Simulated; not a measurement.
## YCu5: computed properties

The calculation used an electronic-structure code, DFT PBE, scalar-relativistic, plane waves, PAW.

Plane waves to 420 eV, a k mesh through Γ of 9×9×10 on the computed 6-atom cell and Gaussian smearing (0.10 eV); no spin polarisation.

The structure is relaxed at this level of theory with its symmetry kept. Whether it is the stable form of this composition wasn't checked.

```yaml
crystal:
  lattice:
    - [5.05360, 0.00000, 0.00000]
    - [-2.52680, 4.37654, 0.00000]
    - [0.00000, 0.00000, 4.08154]
  atoms:
    - { symbol: Y, position: [0.00000, 0.00000, 0.00000] }
    - { symbol: Cu, position: [0.50000, 0.00000, 0.50000] }
    - { symbol: Cu, position: [0.50000, 0.50000, 0.50000] }
    - { symbol: Cu, position: [0.00000, 0.50000, 0.50000] }
    - { symbol: Cu, position: [0.33333, 0.66667, 0.00000] }
    - { symbol: Cu, position: [0.66667, 0.33333, 0.00000] }
```

**Question.** Formation energy from the elements' standard states (uncorrected)?

**Answer.** -0.200 eV/atom.

**Question.** Density of states at the Fermi level?

**Answer.** 2.93 states/eV per cell.

**Question.** Löwdin character within 0.5 eV of the Fermi level?

**Answer.** Y 4d 38 %, Cu 3d 21 %, Cu 4s 18 %, unprojected 19 %.

**Question.** Bulk modulus?

**Answer.** 109 GPa.

**Question.** Its pressure derivative?

**Answer.** 4.6.

**Question.** Bader charges (e)?

**Answer.** Y (1 in the cell) 1.66, Cu (3 in the cell) -0.30, Cu (2 in the cell) -0.38.

Cost: 9 runs of about 8.4 core-minutes in all, on Intel Xeon 6975P-C (Granite Rapids) (shared hosts).